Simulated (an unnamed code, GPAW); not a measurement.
Na2Te: PBE in single-zeta orbitals, run from Python

These are simulated results from GPAW 26.7.0, not measurements. The cell began as a measured structure and was relaxed with r2SCAN in plane waves (unnamed code). All runs are without spin polarisation.

It is cubic, Fm-3m (No. 225); conventional cell a = 7.278 Å, 32.13 Å³ an atom. Around Na lie 4 Te at 3.15 Å; around Te lie 8 Na at 3.15 Å.

The basis is minimal: single zeta, one radial function for each shell that the log's basis lists. It describes the filled bands fairly and the empty ones poorly.

Input script:

```python
import json
from ase import Atoms
from gpaw import GPAW, PW, FermiDirac

atoms = Atoms(['Na', 'Na', 'Te'],
              cell=[[-0.0, 3.639076, 3.639076], [3.639076, 0.0, 3.639076], [3.639076, 3.639076, -0.0]],
              scaled_positions=[[0.25, 0.25, 0.25], [0.75, 0.75, 0.75], [0.0, -0.0, -0.0]],
              pbc=True)
calc = GPAW(mode='lcao', basis='sz(dzp)', h=0.2, xc='PBE', kpts={'size': (4, 4, 4), 'gamma': True},
            occupations=FermiDirac(0.02), maxiter=100, legacy_gpaw=True, txt='gpaw.txt')
atoms.calc = calc
res = {'energy': atoms.get_potential_energy(force_consistent=True)}
res['electrons'] = calc.get_number_of_electrons()
res['k'] = calc.get_ibz_k_points().tolist()
res['levels'] = [calc.get_eigenvalues(kpt=i).tolist() for i in range(len(res['k']))]
points = [[0.0, 0.0, 0.0], [0.5, 0.0, 0.5], [0.625, 0.25, 0.625], [0.375, 0.375, 0.75], [0.5, 0.5, 0.5], [0.5, 0.25, 0.75]]
bands = calc.fixed_density(kpts=points, symmetry='off', txt='bands.txt')
res['points'] = [bands.get_eigenvalues(kpt=i).tolist() for i in range(len(points))]
json.dump(res, open('results.json', 'w'))
print('free energy (eV):', round(res['energy'], 5))
```

Command: `python run.py`.

The log gpaw.txt, trimmed of paths, versions and times, then the last line on the terminal. An iter line gives the energy in eV and the logarithms of the changes of orbitals (plane waves alone) and density (c: converged):

```
___ ___ ___ _ _ _
 |   |   |_  | | | |

 | | | | | . | | | |

 |__ |  _|___|_____|  26.7.0
 |___|_|

Input parameters:
  basis: sz(dzp)
  h: 0.2
  kpts: {gamma: True,
         size: (4, 4, 4)}
  maxiter: 100
  mode: lcao
  occupations: {fixmagmom: False,
                name: fermi-dirac,
                width: 0.02}
  xc: PBE

System changes: positions, numbers, cell, pbc, initial_charges, initial_magmoms

Initialize ...

species:
  Na:
    name:    Sodium
    Z:       11.0
    valence: 7
    core:    4
    charge:  0.0  # [|e|]
    compensation charges:
      type: gauss
      rc: 0.37  # [Å]
      lmax: 2
    cutoffs:
      filter: 2.17  # [Å]
      core: 2.59  # [Å]
    projectors
    | kind |    occ | energy [eV] | rcut [Å] |

    |------|--------|-------------|----------|

    |   3s |  1.000 |      -2.744 |    1.201 |

    |   2p |  6.000 |     -28.672 |    1.217 |

    |   3p |  0.000 |      -0.743 |    1.217 |

    |    s |        |      24.468 |    1.201 |

    |    d |        |       0.000 |    1.238 |

    LCAO basis set for Na:
      Name: sz(dzp)
      Number of radial functions: 3
      Number of spherical harmonics: 7
        l=0, rc=11.4062 Bohr: 3s-sz confined orbital
        l=1, rc=3.6719 Bohr: 2p-sz confined orbital
        l=1, rc=15.9375 Bohr: 3p-sz confined orbital
      Number of RI-basis functions 0

  Te:
    name:    Tellurium
    Z:       52.0
    valence: 6
    core:    46
    charge:  0.0  # [|e|]
    compensation charges:
      type: gauss
      rc: 0.36  # [Å]
      lmax: 2
    cutoffs:
      filter: 2.09  # [Å]
      core: 3.17  # [Å]
    projectors
    | kind |    occ | energy [eV] | rcut [Å] |

    |------|--------|-------------|----------|

    |   5s |  2.000 |     -15.089 |    1.180 |

    |   5p |  4.000 |      -5.955 |    1.196 |

    |    s |        |      12.123 |    1.180 |

    |    p |        |      21.256 |    1.196 |

    |    d |        |       0.000 |    1.238 |

    LCAO basis set for Te:
      Name: sz(dzp)
      Number of radial functions: 2
      Number of spherical harmonics: 4
        l=0, rc=6.2500 Bohr: 5s-sz confined orbital
        l=1, rc=8.0156 Bohr: 5p-sz confined orbital
      Number of RI-basis functions 0

Reference energy: -193627.904429  # eV

Spin-paired calculation

Convergence criteria:
 Maximum [total energy] change in last 3 cyles: 0.0005 eV / valence electron
 Maximum integral of absolute [dens]ity change: 0.0001 electrons / valence electron
 Maximum integral of absolute [eigenst]ate change: 4e-08 eV^2 / valence electron
 Maximum number of scf [iter]ations: 100
 (Square brackets indicate name in SCF output, whereas a 'c' in
 the SCF output indicates the quantity has converged.)

Symmetries present (total): 48

  ( 1  0  0)  ( 1  0  0)  ( 1  0  0)  ( 1  0  0)  ( 1  0 -1)  ( 1  0 -1)
  ( 1  0 -1)  ( 1 -1  0)  ( 0  1  0)  ( 0  0  1)  ( 1  0  0)  ( 1 -1  0)
  ( 1 -1  0)  ( 1  0 -1)  ( 0  0  1)  ( 0  1  0)  ( 1 -1  0)  ( 1  0  0)

  ( 1  0 -1)  ( 1  0 -1)  ( 1 -1  0)  ( 1 -1  0)  ( 1 -1  0)  ( 1 -1  0)
  ( 0  1 -1)  ( 0  0 -1)  ( 1  0  0)  ( 1  0 -1)  ( 0 -1  1)  ( 0 -1  0)
  ( 0  0 -1)  ( 0  1 -1)  ( 1  0 -1)  ( 1  0  0)  ( 0 -1  0)  ( 0 -1  1)

  ( 0  1  0)  ( 0  1  0)  ( 0  1  0)  ( 0  1  0)  ( 0  1 -1)  ( 0  1 -1)
  ( 1  0  0)  ( 0  1 -1)  ( 0  0  1)  (-1  1  0)  ( 1  0 -1)  ( 0  1  0)
  ( 0  0  1)  (-1  1  0)  ( 1  0  0)  ( 0  1 -1)  ( 0  0 -1)  (-1  1  0)

  ( 0  1 -1)  ( 0  1 -1)  ( 0  0  1)  ( 0  0  1)  ( 0  0  1)  ( 0  0  1)
  ( 0  0 -1)  (-1  1  0)  ( 1  0  0)  ( 0  1  0)  ( 0 -1  1)  (-1  0  1)
  ( 1  0 -1)  ( 0  1  0)  ( 0  1  0)  ( 1  0  0)  (-1  0  1)  ( 0 -1  1)

  ( 0  0 -1)  ( 0  0 -1)  ( 0  0 -1)  ( 0  0 -1)  ( 0 -1  1)  ( 0 -1  1)
  ( 1  0 -1)  ( 0  1 -1)  ( 0 -1  0)  (-1  0  0)  ( 1 -1  0)  ( 0  0  1)
  ( 0  1 -1)  ( 1  0 -1)  (-1  0  0)  ( 0 -1  0)  ( 0 -1  0)  (-1  0  1)

  ( 0 -1  1)  ( 0 -1  1)  ( 0 -1  0)  ( 0 -1  0)  ( 0 -1  0)  ( 0 -1  0)
  ( 0 -1  0)  (-1  0  1)  ( 1 -1  0)  ( 0  0 -1)  ( 0 -1  1)  (-1  0  0)
  ( 1 -1  0)  ( 0  0  1)  ( 0 -1  1)  (-1  0  0)  ( 1 -1  0)  ( 0  0 -1)

  (-1  1  0)  (-1  1  0)  (-1  1  0)  (-1  1  0)  (-1  0  1)  (-1  0  1)
  ( 0  1  0)  ( 0  1 -1)  (-1  0  1)  (-1  0  0)  ( 0  0  1)  ( 0 -1  1)
  ( 0  1 -1)  ( 0  1  0)  (-1  0  0)  (-1  0  1)  ( 0 -1  1)  ( 0  0  1)

  (-1  0  1)  (-1  0  1)  (-1  0  0)  (-1  0  0)  (-1  0  0)  (-1  0  0)
  (-1  1  0)  (-1  0  0)  ( 0  0 -1)  ( 0 -1  0)  (-1  1  0)  (-1  0  1)
  (-1  0  0)  (-1  1  0)  ( 0 -1  0)  ( 0  0 -1)  (-1  0  1)  (-1  1  0)

64 k-points: 4 x 4 x 4 Monkhorst-Pack grid + [1/8,1/8,1/8]
8 k-points in the irreducible part of the Brillouin zone
       k-points in crystal coordinates                weights
   0:     0.00000000    0.00000000    0.00000000          1/64
   1:     0.25000000    0.25000000    0.00000000          6/64
   2:     0.25000000    0.25000000    0.25000000          8/64
   3:     0.50000000    0.25000000   -0.25000000          6/64
   4:     0.50000000    0.25000000    0.25000000         12/64
   5:     0.50000000    0.50000000    0.00000000          3/64
   6:     0.50000000    0.50000000    0.25000000         24/64
   7:     0.50000000    0.50000000    0.50000000          4/64

Wave functions: LCAO
  Diagonalizer: Serial LAPACK
  Atomic Correction: dense with blas
  Data-type: complex

Occupation numbers: Fermi-Dirac:
  width: 0.0200  # eV

Eigensolver
   LCAO using direct dense diagonalizer

Densities:
  Coarse grid: 20*20*20 grid
  Fine grid: 40*40*40 grid
  Total Charge: 0.000000

Density mixing:
  Method: separate
  Backend: msr1
  Linear mixing parameter: 0.05
  old densities: 10
  Width of damping distribution: 1.1
  Damping of long wavelength oscillations: 20

Hamiltonian:
  XC and Coulomb potentials evaluated on a 40*40*40 grid
  Using the PBE Exchange-Correlation functional
  Interpolation: tri-quintic (5. degree polynomial)
  Poisson solver: FastPoissonSolver using
    Stencil: 12*3+1=37 point O(h^6) finite-difference Laplacian
    FFT axes: [np.int64(0), np.int64(1), np.int64(2)]
    FST axes: []

XC parameters: PBE with 2 nearest neighbor stencil

Total number of cores used: 1

Number of atoms: 3
Number of atomic orbitals: 18
Number of bands in calculation: 16
Number of valence electrons: 20
Bands to converge: occupied
Positions:
   0 Na     1.819538    1.819538    1.819538    ( 0.0000,  0.0000,  0.0000)
   1 Na     5.458614    5.458614    5.458614    ( 0.0000,  0.0000,  0.0000)
   2 Te     0.000000    0.000000    0.000000    ( 0.0000,  0.0000,  0.0000)

Unit cell:
           periodic     x           y           z      points  spacing
  1. axis:    yes   -0.000000    3.639076    3.639076    20     0.2101
  2. axis:    yes    3.639076    0.000000    3.639076    20     0.2101
  3. axis:    yes    3.639076    3.639076   -0.000000    20     0.2101

  Lengths:   5.146431   5.146431   5.146431
  Angles:   60.000000  60.000000  60.000000

Effective grid spacing dv^(1/3) = 0.2292

iter:   1    -8.069105        c
iter:   2    -8.060287        c -1.35
iter:   3    -8.029981        c -1.38
iter:   4    -8.030688        c -2.12
iter:   5    -8.030688c       c -2.65
iter:   6    -8.030687c       c -3.84
iter:   7    -8.030686c       c -4.52c

Converged after 7 iterations.

Energy contributions relative to reference atoms: (reference = -193627.904429)

Kinetic:        +27.812812
Potential:      -25.966430
External:        +0.000000
XC:              -9.943643
Entropy (-ST):   -0.000000
Local:           +0.066575
SIC:             +0.000000
--------------------------
Free energy:     -8.030686
Extrapolated:    -8.030686

Showing only first 2 kpts
 Kpt  Band  Eigenvalues  Occupancy
  0     8      0.84322    2.00000
  0     9      0.84327    2.00000
  0    10      2.80519    0.00000
  0    11      6.80193    0.00000

  1     8      0.44720    2.00000
  1     9      0.44728    2.00000
  1    10      4.56275    0.00000
  1    11      5.82020    0.00000

Fermi level: 1.47963

Gap: 1.962 eV
Transition (v -> c):
  (s=0, k=0, n=9, [0.00, 0.00, 0.00]) -> (s=0, k=0, n=10, [0.00, 0.00, 0.00])
No difference between direct/indirect transitions

free energy (eV): -8.03069
```

The gap in the log is over the mesh alone; results.json adds the listed points. PBE in single-zeta orbitals gives a gap of 1.96 eV. On the same cell, plane-wave PBE (unnamed code, 6×6×6 k points and the special points) gives a gap of 2.09 eV and r2SCAN a gap of 2.67 eV; on shared hosts these took about 2 and 5.4 core-seconds on the 3-atom cell. Spin-orbit coupling, left out in all these runs, can cut or reorder the gap by tenths of an eV, up to about 1 eV with Pb or Bi.

No spin-orbit coupling is included; it can move band edges with weight on the heavy atoms by tenths of an eV.
